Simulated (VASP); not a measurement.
# CuPt under changes of volume

One of the cells (13.664 Å³/atom); the others are scaled copies at fixed shape and fractional positions:

```
Pt Cu
1.0
     1.35825    0.78419    4.27616
    -1.35825    0.78419    4.27616
     0.00000   -1.56837    4.27616
Pt Cu
1 1
Direct
  0.50000 0.50000 0.50000
  0.00000 0.00000 0.00000
```

The cell comes from a database or a generator and needn't be the stable form of this composition.

```yaml
Program: VASP 6.6.1
Functional: r2SCAN
Potentials_or_basis: VASP PAW PBE potentials, release 64 (Pt, Cu)
Cutoff: 520 eV
k_mesh: 10 × 10 × 10
Occupations: fermi-dirac, width 0.05 eV
Spin: no spin polarisation
```

```csv
volume (Å³/atom),energy over the lowest point (meV/atom),pressure (GPa)
13.117,?,?
13.391,3.94,4.6
13.664,0.00,-0.1
13.937,3.49,-4.1
14.210,13.49,-7.7
```

What does the run at 13.117 Å³/atom give?

Energy over the lowest point 16.29 meV/atom; pressure 9.8 GPa.

Worked out: A Birch-Murnaghan fit of order 2 (a polynomial in V^(-2/3)) to the other rows has its minimum at 13.67 Å³/atom with B0 = V·E''(V) = 215 GPa at fixed shape and positions, which overstates the stiffness. It gives 15.97 meV/atom at 13.117 Å³/atom, against the run's 16.29, and -dE/dV = 9.6 GPa, against 9.8.

Energies are extrapolated to zero smearing.

Caveats: the PAW data sets were made with another functional, which shifts forces and pressure a little.

Run times: 5 timed runs behind this (r2SCAN equation of state; inputs of 2 atoms) needed 3.2 to 4 min of wall time each (median 3.5 min), on one MPI rank of Intel Xeon 6975P-C (Granite Rapids). Launch command: `mpirun -np 1 vasp_std > vasp.out`. The hosts were shared, so the times are rough.
